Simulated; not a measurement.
Defects and dopants in LaB2Rh3

Calculated with a plane-wave PAW code (scalar-relativistic, PAW set soft_2), not measured. The host crystal, relaxed (Kohn–Sham gap 0.00 eV):

Space group P6/mmm (No. 191). a = 5.433 Å, b = 5.433 Å, c = 3.134 Å, α = 90.00°, β = 90.00°, γ = 120.00°
| atom | site | symmetry | x | y | z |
| --- | --- | --- | --- | --- | --- |
| La | 1a | 6/mmm | 0.0000 | 0.0000 | 0.0000 |
| B | 2c | -6m2 | 0.3333 | 0.6667 | 0.0000 |
| Rh | 3g | mmm | 0.5000 | 0.0000 | 0.5000 |

Atoms are relaxed in small periodic supercells at the host's cell. Formation energies are those of the neutral defect, with atoms from and to the elements' standard states and no corrections; they are left out where an element with a U changes, an open 4f shell is known to end too high at times, atoms moved far or the cell holds a carrier in a band. Distances are those to the atoms of the nearest element, out to 1.25 times the shortest (mean and range); atoms of other elements can lie among them. They are left out where the atom moved off its site or the cell is too small to hold the shell. Moments under 0.05 μB aren't shown.

| defect | method | host atoms | formation energy (eV) | nearest element, host → defect (Å) | notes |
| --- | --- | --- | --- | --- | --- |
| La on a B site + B on a La site | PBEsol | 18 | – | – | b c d |
| Ca on a La site | PBEsol | 18 | 0.64 | 2 La: 3.13 → 3.11 | a |
| Nb on a B site | PBEsol | 18 | – | 6 Rh: 2.22 → 2.53 | a c |

Notes: a, atoms kept the symmetry of the start, so a distorted state could lie lower; b, atoms moved by 0.8 Å or more, so the name tells the start and not the end, and no energy is given; c, most atoms moved far, the host may distort by itself; d, one start alone.

Caveats: small cells.

Wall time of the runs, where recorded: PBEsol single point (3 runs, 18 atoms), 1.6 to 4.4 s each; PBEsol cell relaxation (3 runs, 6 atoms), 4.7 to 9.1 s each; PBEsol relaxation (3 runs, 18 atoms), 18 s to 6.7 min each. They ran on 8 threads of various Arm Neoverse and Intel Xeon processors. Launch command: `dft run input.yaml --threads 8 --pin off --max-ram 14336MiB --backend cpu --events-out ev --progress --plain --runs-dir out`. Each time covers all that its run computed. The machines were shared, and the program was a development build.
